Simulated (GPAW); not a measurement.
# AlN (P6_3mc) in GPAW: further runs

One crystal, AlN, is run at these levels: AM05, LDA, PBE; tasks: relaxation of cell and atoms, single point.

Program: GPAW 26.7.0. These are calculated values, not measurements. Logs are shortened: lines on timing, memory, paths and dates and some standing lists are left out, and cuts for length are marked. The log counts tension as positive stress, the text compression.

**Experimental background.**

“Structural and optical properties of self-assembled AlN nanowires grown on SiO2/Si substrates by molecular beam epitaxy”, 2024, arxiv:2402.00216 quotes, for a bulk crystal of AlN at 0 K: band gap 6.0343 eV (an exciton energy, a little under the gap).

How close the calculation comes is told below.

## Step 1: Starting point

Symmetry: P6_3mc, No. 186, hexagonal system. The conventional cell has a = 3.113 Å, b = 3.113 Å, c = 4.981 Å, α = 90.00°, β = 90.00°, γ = 120.00°. Al (site symmetry 3m) has 4 N at 1.89 Å as nearest neighbours. N (site symmetry 3m) is surrounded by 4 Al at 1.89 Å.

## Step 2: Relaxation of cell and atoms, AM05

run.py

```python
from ase.filters import FrechetCellFilter
from ase.io import read, write
from ase.optimize import BFGS
from gpaw import GPAW, PW, setup_paths

setup_paths.insert(0, '.')

atoms = read('AlN.cif')

calc = GPAW(mode=PW(800),
            xc='AM05',
            kpts={'size': (7, 7, 4), 'gamma': True},
            occupations={'name': 'fermi-dirac', 'width': 0.05},
            nbands=18,
            convergence={'density': 1e-06, 'energy': 1e-06, 'eigenstates': 1e-10},
            maxiter=150,
            txt='gpaw.txt')
atoms.calc = calc
opt = BFGS(FrechetCellFilter(atoms), trajectory='relax.traj', logfile='-')
done = opt.run(fmax=0.02, steps=60)
calc.write('gs.gpw')
write('result.traj', atoms)
print('Converged:', done)
print('Cell:', atoms.cell.cellpar().round(4))
print('Volume:', round(atoms.get_volume(), 4))
print(atoms.get_scaled_positions().round(5))
```

AlN.cif

```cif
data_AlN
_cell_length_a 3.11300000
_cell_length_b 3.11300000
_cell_length_c 4.98100000
_cell_angle_alpha 90.00000000
_cell_angle_beta 90.00000000
_cell_angle_gamma 120.00000000
_space_group_name_H-M_alt 'P1'
_space_group_name_Hall 'P 1'
_space_group_IT_number 1
loop_
_space_group_symop_operation_xyz
'x,y,z'
loop_
_atom_site_label
_atom_site_type_symbol
_atom_site_symmetry_multiplicity
_atom_site_Wyckoff_symbol
_atom_site_fract_x
_atom_site_fract_y
_atom_site_fract_z
_atom_site_occupancy
Al1 Al 1 a 0.6666666667 0.3333333333 0.5000000000 1
Al2 Al 1 a 0.3333333333 0.6666666667 0.0000000000 1
N1 N 1 a 0.6666666667 0.3333333333 0.8800000000 1
N2 N 1 a 0.3333333333 0.6666666667 0.3800000000 1
```

Potentials or basis: PAW data sets generated in the run's folder for this functional, pw.

Command:

```bash
$ gpaw-setup -f AM05 Al N
$ OMP_NUM_THREADS=1 python run.py
```

gpaw.txt:

```text
__  _  _
 | _ |_)|_||  |
 |__||  | ||/\| - 26.7.0

Input parameters:
  mode=PW(ecut=800.0),
  convergence={'density': 1e-06, 'energy': 1e-06, 'eigenstates': 1e-10},
  kpts=MonkhorstPack(size=(7, 7, 4), gamma=True),
  maxiter=150,
  nbands=18,
  occupations=Occupations(name='fermi-dirac', width=0.05),
  xc=XC(name='AM05')

Diagonalizing LCAO Hamiltonian
Converting LCAO to pw mode

           N

           Al
        N

        Al

Atoms  # Å, Bohr magnetons
|   | symbol |         x |        y |        z |    initial magnetic moments |
|---|--------|-----------|----------|----------|-----------------------------|
| 0 |     Al |  1.556500 | 0.898646 | 2.490500 | ( 0.0000,  0.0000,  0.0000) |
| 1 |     Al | -0.000000 | 1.797291 | 0.000000 | ( 0.0000,  0.0000,  0.0000) |
| 2 |      N |  1.556500 | 0.898646 | 4.383280 | ( 0.0000,  0.0000,  0.0000) |
| 3 |      N | -0.000000 | 1.797291 | 1.892780 | ( 0.0000,  0.0000,  0.0000) |

Unit cell  # Å
| periodic |         x |        y |        z |  lengths |     angles |
|----------|-----------|----------|----------|----------|------------|
|      yes |  3.113000 | 0.000000 | 0.000000 | 3.113000 |  90.000000 |
|      yes | -1.556500 | 2.695937 | 0.000000 | 3.113000 |  90.000000 |
|      yes |  0.000000 | 0.000000 | 4.981000 | 4.981000 | 120.000000 |

Number of symmetries: 6
Symmetry operations  # r_c * U_cc + t_c -> r_c
|   | kind |            matrix            |
|---|------|------------------------------|
| 0 |  σ   |  1, 1, 0,  0,-1, 0,  0, 0, 1 |
| 1 |  E   |  1, 0, 0,  0, 1, 0,  0, 0, 1 |
| 2 |  C3  |  0, 1, 0, -1,-1, 0,  0, 0, 1 |
| 3 |  σ   |  0,-1, 0, -1, 0, 0,  0, 0, 1 |
| 4 |  σ   | -1, 0, 0,  1, 1, 0,  0, 0, 1 |
| 5 |  C3  | -1,-1, 0,  1, 0, 0,  0, 0, 1 |

BZ-sampling:
  Number of BZ points: 196
  Number of IBZ points: 28

  Monkhorst-Pack size: [7, 7, 4]
  Monkhorst-Pack shift: [0.0, 0.0, 0.125]

K-points  # in reciprocal-cell coordinates
|     |                                coordinates |     weight |
|-----|--------------------------------------------|------------|
|   0 | (  0.00000000,   0.00000000,   0.00000000) | 0.00510204 |
|   1 | (  0.00000000,   0.00000000,   0.25000000) | 0.01020408 |
|   2 | (  0.00000000,   0.00000000,   0.50000000) | 0.00510204 |
|   3 | (  0.14285714,   0.00000000,  -0.25000000) | 0.03061224 |
|   4 | (  0.14285714,   0.00000000,   0.00000000) | 0.03061224 |
|   5 | (  0.14285714,   0.00000000,   0.25000000) | 0.03061224 |
|   6 | (  0.14285714,   0.00000000,   0.50000000) | 0.03061224 |
|   7 | (  0.28571429,  -0.14285714,   0.00000000) | 0.03061224 |
|   8 | (  0.28571429,  -0.14285714,   0.25000000) | 0.06122449 |
|   9 | (  0.28571429,  -0.14285714,   0.50000000) | 0.03061224 |
| ... |                                            |            |
|  27 | (  0.42857143,   0.42857143,   0.50000000) | 0.03061224 |

Plane wave coefficients: 2177
Cutoff: 800.0 eV

Spin-components: 1 (collinear spins)
Bands:           18
Projectors:      20
Spin-degeneracy: 2
Datatype:        complex128
[... 132 lines left out ...]
Fermi level: 7.012
Eigenvalues  # (at kpt = [0.000, 0.000, 0.000])
| band index |      eig [eV] | occ [0-2] |
|------------|---------------|-----------|
|          0 |        -9.029 |     2.000 |
|          1 |        -6.835 |     2.000 |
|          2 |         0.040 |     2.000 |
|          3 |         5.234 |     2.000 |
|          4 |         5.234 |     2.000 |
|          5 |         5.896 |     2.000 |
[... 8 lines left out ...]
|         14 |        19.152 |     0.000 |
|         15 |        19.152 |     0.000 |
|        ... |               |           |
|         17 |        20.742 |     0.000 |

Gap: 4.209 eV
Transition (v -> c):
  (s=0, k=0, n=7, [0.00, 0.00, 0.00]) -> (s=0, k=0, n=8, [0.00, 0.00, 0.00])
No difference between direct/indirect transitions

Stress tensor  # eV/Ang^3
|         x |         y |         z |
|-----------|-----------|-----------|
| -0.004763 |  0.000000 | -0.000000 |
|  0.000000 | -0.004763 |  0.000000 |
| -0.000000 |  0.000000 | -0.013203 |

Forces  # eV/Ang
|        x |       y |        z |
|----------|---------|----------|
|  0.00000 | 0.00000 | -0.13642 |  # Al   0
|  0.00000 | 0.00000 | -0.13643 |  # Al   1
| -0.00000 | 0.00000 |  0.13687 |  # N    2
|  0.00000 | 0.00000 |  0.13652 |  # N    3

Interpolating wave functions to new cell

           N

           Al
        N

        Al

Atoms  # Å, Bohr magnetons
|   | symbol |         x |        y |         z |    initial magnetic moments |
|---|--------|-----------|----------|-----------|-----------------------------|
| 0 |     Al |  1.556777 | 0.898805 |  2.489778 | ( 0.0000,  0.0000,  0.0000) |
| 1 |     Al | -0.000000 | 1.797611 | -0.001950 | ( 0.0000,  0.0000,  0.0000) |
| 2 |      N |  1.556777 | 0.898805 |  4.387397 | ( 0.0000,  0.0000,  0.0000) |
| 3 |      N | -0.000000 | 1.797611 |  1.895664 | ( 0.0000,  0.0000,  0.0000) |

Unit cell  # Å
| periodic |         x |         y |         z |  lengths |     angles |
|----------|-----------|-----------|-----------|----------|------------|
|      yes |  3.113554 | -0.000000 |  0.000000 | 3.113554 |  90.000000 |
|      yes | -1.556777 |  2.696416 | -0.000000 | 3.113554 |  90.000000 |
|      yes |  0.000000 | -0.000000 |  4.983455 | 4.983455 | 120.000000 |

Number of symmetries: 6
Symmetry operations  # r_c * U_cc + t_c -> r_c
|   | kind |            matrix            |
|---|------|------------------------------|
| 0 |  σ   |  1, 1, 0,  0,-1, 0,  0, 0, 1 |
| 1 |  E   |  1, 0, 0,  0, 1, 0,  0, 0, 1 |
| 2 |  C3  |  0, 1, 0, -1,-1, 0,  0, 0, 1 |
| 3 |  σ   |  0,-1, 0, -1, 0, 0,  0, 0, 1 |
| 4 |  σ   | -1, 0, 0,  1, 1, 0,  0, 0, 1 |
| 5 |  C3  | -1,-1, 0,  1, 0, 0,  0, 0, 1 |

BZ-sampling:
  Number of BZ points: 196
  Number of IBZ points: 28

  Monkhorst-Pack size: [7, 7, 4]
  Monkhorst-Pack shift: [0.0, 0.0, 0.125]
[... 392 lines left out ...]
Fermi level: 8.152
Eigenvalues  # (at kpt = [0.000, 0.000, 0.000])
| band index |      eig [eV] | occ [0-2] |
|------------|---------------|-----------|
|          0 |        -9.039 |     2.000 |
|          1 |        -6.859 |     2.000 |
|          2 |         0.036 |     2.000 |
|          3 |         5.197 |     2.000 |
|          4 |         5.197 |     2.000 |
|          5 |         5.856 |     2.000 |
[... 8 lines left out ...]
|         14 |        19.084 |     0.000 |
|         15 |        19.084 |     0.000 |
|        ... |               |           |
|         17 |        20.437 |     0.000 |

Gap: 4.155 eV
Transition (v -> c):
  (s=0, k=0, n=7, [0.00, 0.00, 0.00]) -> (s=0, k=0, n=8, [0.00, 0.00, 0.00])
No difference between direct/indirect transitions

Stress tensor  # eV/Ang^3
|         x |         y |         z |
|-----------|-----------|-----------|
| -0.004585 | -0.000000 | -0.000000 |
| -0.000000 | -0.004585 | -0.000000 |
| -0.000000 | -0.000000 | -0.001927 |

Forces  # eV/Ang
|        x |       y |        z |
|----------|---------|----------|
|  0.00000 | 0.00000 |  0.01006 |  # Al   0
| -0.00000 | 0.00000 |  0.01005 |  # Al   1
| -0.00000 | 0.00000 | -0.00966 |  # N    2
|  0.00000 | 0.00000 | -0.00963 |  # N    3

Interpolating wave functions to new cell

           N

           Al
        N

        Al

Atoms  # Å, Bohr magnetons
|   | symbol |         x |        y |         z |    initial magnetic moments |
|---|--------|-----------|----------|-----------|-----------------------------|
| 0 |     Al |  1.557961 | 0.899489 |  2.489167 | ( 0.0000,  0.0000,  0.0000) |
| 1 |     Al | -0.000000 | 1.798979 | -0.005410 | ( 0.0000,  0.0000,  0.0000) |
| 2 |      N |  1.557961 | 0.899489 |  4.395894 | ( 0.0000,  0.0000,  0.0000) |
| 3 |      N | -0.000000 | 1.798979 |  1.901305 | ( 0.0000,  0.0000,  0.0000) |

Unit cell  # Å
| periodic |         x |        y |        z |  lengths |     angles |
|----------|-----------|----------|----------|----------|------------|
|      yes |  3.115922 | 0.000000 | 0.000000 | 3.115922 |  90.000000 |
|      yes | -1.557961 | 2.698468 | 0.000000 | 3.115922 |  90.000000 |
|      yes |  0.000000 | 0.000000 | 4.989152 | 4.989152 | 120.000000 |

Number of symmetries: 6
Symmetry operations  # r_c * U_cc + t_c -> r_c
|   | kind |            matrix            |
|---|------|------------------------------|
| 0 |  σ   |  1, 1, 0,  0,-1, 0,  0, 0, 1 |
| 1 |  E   |  1, 0, 0,  0, 1, 0,  0, 0, 1 |
| 2 |  C3  |  0, 1, 0, -1,-1, 0,  0, 0, 1 |
| 3 |  σ   |  0,-1, 0, -1, 0, 0,  0, 0, 1 |
| 4 |  σ   | -1, 0, 0,  1, 1, 0,  0, 0, 1 |
| 5 |  C3  | -1,-1, 0,  1, 0, 0,  0, 0, 1 |

BZ-sampling:
  Number of BZ points: 196
  Number of IBZ points: 28

  Monkhorst-Pack size: [7, 7, 4]
  Monkhorst-Pack shift: [0.0, 0.0, 0.125]

K-points  # in reciprocal-cell coordinates
|     |                                coordinates |     weight |
|-----|--------------------------------------------|------------|
|   0 | (  0.00000000,   0.00000000,   0.00000000) | 0.00510204 |
|   1 | (  0.00000000,   0.00000000,   0.25000000) | 0.01020408 |
|   2 | (  0.00000000,   0.00000000,   0.50000000) | 0.00510204 |
|   3 | (  0.14285714,   0.00000000,  -0.25000000) | 0.03061224 |
|   4 | (  0.14285714,   0.00000000,   0.00000000) | 0.03061224 |
|   5 | (  0.14285714,   0.00000000,   0.25000000) | 0.03061224 |
|   6 | (  0.14285714,   0.00000000,   0.50000000) | 0.03061224 |
|   7 | (  0.28571429,  -0.14285714,   0.00000000) | 0.03061224 |
|   8 | (  0.28571429,  -0.14285714,   0.25000000) | 0.06122449 |
|   9 | (  0.28571429,  -0.14285714,   0.50000000) | 0.03061224 |
| ... |                                            |            |
|  27 | (  0.42857143,   0.42857143,   0.50000000) | 0.03061224 |

Plane wave coefficients: 2177
Cutoff: 800.0 eV

Spin-components: 1 (collinear spins)
Bands:           18
Projectors:      20
Spin-degeneracy: 2
Datatype:        complex128
[... 366 lines left out ...]
Eigenvalues  # (at kpt = [0.000, 0.000, 0.000])
| band index |      eig [eV] | occ [0-2] |
|------------|---------------|-----------|
|          0 |        -9.048 |     2.000 |
|          1 |        -6.875 |     2.000 |
|          2 |         0.024 |     2.000 |
|          3 |         5.171 |     2.000 |
|          4 |         5.171 |     2.000 |
|          5 |         5.830 |     2.000 |
[... 8 lines left out ...]
|         14 |        19.031 |     0.000 |
|         15 |        19.031 |     0.000 |
|        ... |               |           |
|         17 |        20.390 |     0.000 |

Gap: 4.130 eV
Transition (v -> c):
  (s=0, k=0, n=7, [0.00, 0.00, 0.00]) -> (s=0, k=0, n=8, [0.00, 0.00, 0.00])
No difference between direct/indirect transitions

Stress tensor  # eV/Ang^3
|         x |         y |         z |
|-----------|-----------|-----------|
| -0.000935 |  0.000000 | -0.000000 |
|  0.000000 | -0.000935 |  0.000000 |
| -0.000000 |  0.000000 |  0.000943 |

Forces  # eV/Ang
|        x |        y |        z |
|----------|----------|----------|
|  0.00000 |  0.00000 |  0.01198 |  # Al   0
|  0.00000 |  0.00000 |  0.01199 |  # Al   1
|  0.00000 |  0.00000 | -0.01159 |  # N    2
| -0.00000 | -0.00000 | -0.01156 |  # N    3

# Writing to gs.gpw (mode='')
```

Run time: 1.9 min. Hardware: 1 thread of Arm Neoverse V1, shared host; peak memory 0.21 GiB.

What came out:

```yaml
Free_energy: -30.3971 eV
Relaxed_volume: 10.51 Å³/atom
Relaxed_cell: a = 3.118 Å, b = 3.118 Å, c = 4.991 Å, α = 90.00°, β = 90.00°, γ = 120.00°
Space_group_after_relaxing_to_0.05_Å: P6_3mc (No. 186)
Energy_gained_by_relaxing: 0.8 meV/atom
Ionic_steps: 5
Pressure_after_relaxing: 0.0 GPa
Largest_force_after_relaxing: 0.012 eV/Å
Band_gap_on_the_k_mesh: 4.13 eV, direct
```

Forces on the atoms (eV/Å):
```
Al   0.000  0.000  0.012
Al   0.000  0.000  0.012
N    0.000  0.000 -0.012
N    0.000  0.000 -0.012
```

Stress tensor (GPa, compression positive):
```
 0.15  0.00  0.00
 0.00  0.15  0.00
 0.00  0.00 -0.15
```

Step by step:
```csv
step,energy change (eV),largest force (eV/Å),pressure (GPa),volume (Å³)
1,0.0000,0.1369,1.21,41.80
2,-0.0013,0.0800,1.02,41.84
3,-0.0025,0.0101,0.59,41.92
4,-0.0027,0.0155,0.45,41.95
5,-0.0032,0.0120,0.05,42.03
```

Final structure:
```xyz
4
Lattice="3.1183 0.0000 0.0000 -1.5592 2.7005 0.0000 0.0000 0.0000 4.9913" Properties=species:S:1:pos:R:3 pbc="T T T"
Al    1.5592    0.9002    2.4903
Al    0.0000    1.8004   -0.0054
N     1.5592    0.9002    4.3978
N     0.0000    1.8004    1.9021
```

Levels at points of the mesh, in eV from the valence-band top:
```csv
k point,band 4,band 5,band 6,band 7,band 8,band 9,band 10,band 11,band 12,band 13
"(0.00, 0.00, 0.00)",-0.89,-0.89,-0.23,-0.23,0.00,4.13,6.54,10.47,10.99,10.99
"(0.00, 0.00, 0.50)",-3.35,-0.57,-0.57,-0.57,-0.57,6.37,6.37,10.17,10.17,11.31
```

Caveat: the real-space grid changes only in steps as the cell moves.

## Step 3: Single point, LDA

run.py

```python
from ase.dft.bandgap import bandgap
from ase.io import read, write
from ase.units import GPa
from gpaw import GPAW, PW

atoms = read('AlN.xyz')

calc = GPAW(mode=PW(600),
            xc='LDA',
            kpts={'size': (8, 8, 5), 'gamma': True},
            occupations={'name': 'fermi-dirac', 'width': 0.05},
            nbands=18,
            convergence={'density': 1e-05, 'energy': 1e-05},
            maxiter=80,
            txt='gpaw.txt')
atoms.calc = calc
energy = atoms.get_potential_energy()
forces = atoms.get_forces()
stress = atoms.get_stress()
calc.write('gs.gpw')
write('result.traj', atoms)
print(f'Energy: {energy:.6f} eV')
print('Forces (eV/A):')
print(forces.round(4))
print('Stress (GPa):', (stress / GPa).round(3))
print('Fermi level:', round(calc.get_fermi_level(), 4), 'eV')
print(f'Gap: {bandgap(calc)[0]:.4f} eV, direct: {bandgap(calc, direct=True)[0]:.4f} eV')
```

AlN.xyz

```xyz
4
Lattice="3.1130000000 0.0000000000 0.0000000000 -1.5565000000 2.6959370820 0.0000000000 0.0000000000 0.0000000000 4.9810000000" Properties=species:S:1:pos:R:3 pbc="T T T"
Al     1.5565000002      0.8986456939      2.4905000000
Al    -0.0000000002      1.7972913881      0.0000000000
N      1.5565000002      0.8986456939      4.3832800000
N     -0.0000000002      1.7972913881      1.8927800000
```

Potentials or basis: the program's PAW data sets (release 1.2.1) made for this functional, pw.

Command:

```bash
$ OMP_NUM_THREADS=1 python run.py
```

gpaw.txt:

```text
__  _  _
 | _ |_)|_||  |
 |__||  | ||/\| - 26.7.0

Input parameters:
  mode=PW(ecut=600.0),
  convergence={'density': 1e-05, 'energy': 1e-05},
  kpts=MonkhorstPack(size=(8, 8, 5), gamma=True),
  maxiter=80,
  nbands=18,
  occupations=Occupations(name='fermi-dirac', width=0.05),
  xc=XC(name='LDA')

Diagonalizing LCAO Hamiltonian
Converting LCAO to pw mode

           N

           Al
        N

        Al

Atoms  # Å, Bohr magnetons
|   | symbol |         x |        y |        z |    initial magnetic moments |
|---|--------|-----------|----------|----------|-----------------------------|
| 0 |     Al |  1.556500 | 0.898646 | 2.490500 | ( 0.0000,  0.0000,  0.0000) |
| 1 |     Al | -0.000000 | 1.797291 | 0.000000 | ( 0.0000,  0.0000,  0.0000) |
| 2 |      N |  1.556500 | 0.898646 | 4.383280 | ( 0.0000,  0.0000,  0.0000) |
| 3 |      N | -0.000000 | 1.797291 | 1.892780 | ( 0.0000,  0.0000,  0.0000) |

Unit cell  # Å
[... 157 lines left out ...]
Energy contributions relative to reference atoms: (reference = -16098.591502)

Energy contributions:
  Kinetic:          32.155730
  Coulomb:         -27.307257
  Zero:             -0.041873
  External:          0.000000
  Xc:              -37.305916
  Entropy:          -0.000000
  Spinorbit:         0.000000
  ----------------------------
  Free energy:     -32.499316
  Extrapolated:    -32.499316

dipole moment: (-0.000000, -0.000001, -6.848917)  # |e|*Ang

Fermi level: 6.782
Eigenvalues  # (at kpt = [0.000, 0.000, 0.000])
| band index |      eig [eV] | occ [0-2] |
|------------|---------------|-----------|
|          0 |        -9.184 |     2.000 |
|          1 |        -6.967 |     2.000 |
|          2 |        -0.185 |     2.000 |
|          3 |         5.018 |     2.000 |
|          4 |         5.018 |     2.000 |
|          5 |         5.672 |     2.000 |
[... 8 lines left out ...]
|         14 |        18.817 |     0.000 |
|         15 |        18.817 |     0.000 |
|        ... |               |           |
|         17 |        20.534 |     0.000 |

Gap: 4.245 eV
Transition (v -> c):
  (s=0, k=0, n=7, [0.00, 0.00, 0.00]) -> (s=0, k=0, n=8, [0.00, 0.00, 0.00])
No difference between direct/indirect transitions

Forces  # eV/Ang
|       x |        y |        z |
|---------|----------|----------|
| 0.00000 |  0.00000 | -0.11974 |  # Al   0
| 0.00000 |  0.00000 | -0.11977 |  # Al   1
| 0.00000 |  0.00000 |  0.11916 |  # N    2
| 0.00000 | -0.00000 |  0.11924 |  # N    3

Stress tensor  # eV/Ang^3
|        x |        y |        z |
|----------|----------|----------|
| 0.069864 | 0.000000 | 0.000000 |
| 0.000000 | 0.069864 | 0.000000 |
| 0.000000 | 0.000000 | 0.059469 |

# Writing to gs.gpw (mode='')
```

Run time: 26 s. Hardware: 1 thread of AMD EPYC 7R43 (Zen 3), shared host; peak memory 0.16 GiB.

Results:

- Free energy: -32.4993 eV
- Pressure: -10.6 GPa
- Largest force: 0.120 eV/Å
- Band gap on the k mesh: 4.25 eV, direct

Forces in eV/Å, atoms in the order of the input:
```
Al   0.000  0.000 -0.120
Al   0.000  0.000 -0.120
N    0.000  0.000  0.119
N    0.000  0.000  0.119
```

Stress tensor (GPa, compression positive):
```
-11.19   0.00   0.00
  0.00 -11.19   0.00
  0.00   0.00  -9.53
```

Caveat: the cutoff is short for stress and forces, so pressures can be off by a GPa or more.

(Continued in part 2 of 2.)
